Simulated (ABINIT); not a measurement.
MnSe:

```
CELL_PARAMETERS angstrom
0.00000 2.73429 2.73429
2.73429 0.00000 2.73429
2.73429 2.73429 0.00000
ATOMIC_POSITIONS crystal
Se 0.50000 0.50000 0.50000
Mn 0.00000 0.00000 0.00000
```

The cell is a database's computed one.

Base run:

```yaml
Program: ABINIT 10.8.3 (patched build)
Functional: LDA
Potentials_or_basis: JTH PAW LDA v2.0
Cutoff: 463 eV
k_mesh: 8 × 8 × 8
Occupations: fermi-dirac, width 0.05 eV
Spin: collinear spin, ferromagnetic start
Starting_moments: "[0.0, 4.0] μB"
```

Its results: band gap on the k mesh none (metal or under the smearing width); net moment 4.65 μB per cell; site moments Se +0.10; Mn +4.06 μB.

Problem. The run is repeated on the same cell with these changes: k mesh from 8 × 8 × 8 to 6 × 6 × 6. What comes out?

Solution. Band gap on the k mesh none (metal or under the smearing width); net moment 4.53 μB per cell; site moments Se +0.08; Mn +3.99 μB.

Caveats: a cell with one magnetic atom can't hold antiferromagnetic order, which such compounds often take; semilocal functionals often make such compounds metallic where correlation or magnetic order opens a gap, which also shifts bond lengths.

Not every run made on this cell is shown here.

Wall times with 2 atoms in the input: LDA single point, 25 s; LDA band structure, 2 min. They ran on one thread of Arm Neoverse V1. Launch command: `abinit run.abi > log 2>&1`. Each time covers all that its run computed. The hosts were shared, so the times are rough.
